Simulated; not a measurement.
Crystal: SrB6.

```xyz
7
Lattice="4.1900 0.0000 0.0000 0.0000 4.1900 0.0000 0.0000 0.0000 4.1900" Properties=species:S:1:pos:R:3 pbc="T T T"
Sr    0.0000    0.0000    0.0000
B     2.0950    3.3227    2.0950
B     2.0950    0.8673    2.0950
B     3.3227    2.0950    2.0950
B     0.8673    2.0950    2.0950
B     2.0950    2.0950    3.3227
B     2.0950    2.0950    0.8673
```

```yaml
Program: an electronic-structure code
Task: relaxation of cell and atoms
Functional: PBE
Potentials_or_basis: built-in PAW
Cutoff: "420 eV (not typed: the program's choice for these potentials)"
k_mesh: 6 × 6 × 6
Occupations: fermi-dirac, width 0.05 eV
Spin: no spin polarisation
```

At the start: volume 10.51 Å³/atom.

Task: Where does the relaxation end?

Result: It ends after 6 steps and the volume is 10.56 Å³/atom (+0.5 %); space group Pm-3m (No. 221, to 0.05 Å).

Step by step:
```csv
step,energy change (eV),largest force (eV/Å),volume (Å³)
1,0.0000,0.9534,73.56
2,-0.0325,0.5422,73.51
3,-0.0483,0.0136,74.01
4,-0.0487,0.0070,73.84
5,-0.0486,0.0002,73.89
6,-0.0494,0.0001,73.89
```

Final structure:
```xyz
7
Lattice="4.1963 0.0000 0.0000 0.0000 4.1963 0.0000 0.0000 0.0000 4.1963" Properties=species:S:1:pos:R:3 pbc="T T T"
Sr    0.0000    0.0000    0.0000
B     2.0981    3.3442    2.0981
B     2.0981    0.8521    2.0981
B     3.3442    2.0981    2.0981
B     0.8521    2.0981    2.0981
B     2.0981    2.0981    3.3442
B     2.0981    2.0981    0.8521
```

Caveat: the plane-wave basis is chosen anew once the cell has moved, so the energies of steps on either side of that aren't comparable.

Time and hardware: the PBE cell relaxation behind this (7 atoms in its input) took 3.8 s on 4 threads of Arm Neoverse V2, with a peak memory of 0.37 GiB. The command was `dft run input.yaml --threads 4 --pin off --max-ram 11264MiB --backend cpu --events-out ev --progress --plain --runs-dir out`. The host was shared with other jobs. The program was a development build.
